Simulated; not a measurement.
Contact densities of MgRh against volume

```
CELL_PARAMETERS angstrom
3.09920 0.00000 0.00000
0.00000 3.09920 0.00000
0.00000 0.00000 3.09920
ATOMIC_POSITIONS crystal
Mg 0.00000 0.00000 0.00000
Rh 0.50000 0.50000 0.50000
```

Atoms are numbered in the order listed.

The cell is COD entry 1539836, as deposited and not checked against the literature; nothing was relaxed.

Spin polarisation is left out, and whether a magnetic state lies lower isn't shown here.

Method: DFT, PBE, all-electron PAW with datasets made for the crystal, scalar-relativistic.

Settings: a Γ-centred 13×13×13 k mesh, Fermi–Dirac smearing of 0.05 eV, cutoff 260 eV (chosen by the program for this cell), no spin polarisation.

The contact density is the mean electron density over the nuclear volume; its changes follow the s electrons' response to bonding and compression. Changes below are taken from the unscaled cell, where it is 7805.01 e/Å³ at Mg1, 789898 e/Å³ at Rh2.

```tsv
V/V(cell)	P (GPa)	Δρ(0) Mg1 (e/Å³)	Δρ(0) Rh2 (e/Å³)
0.9405	11.7	0.38	?
1.0000	2.7	0.00	0.00
1.0600	-3.8	?	?
```

(1) Give the missing entry: row "1.0600", column "Δρ(0) Mg1 (e/Å³)".

(2) Fill in "Δρ(0) Rh2 (e/Å³)" for the row "0.9405".

(3) Give the missing entry: row "1.0600", column "Δρ(0) Rh2 (e/Å³)".

The datasets are made afresh for each cell, so very small changes are uncertain.

Results:

(1) -0.32.

(2) 4.38.

(3) -4.01.

Time and hardware: 3 timed runs behind this (inputs of 2 atoms) took 6.9 to 12 s of wall time each, on one thread (processor not recorded). The program was a development build.
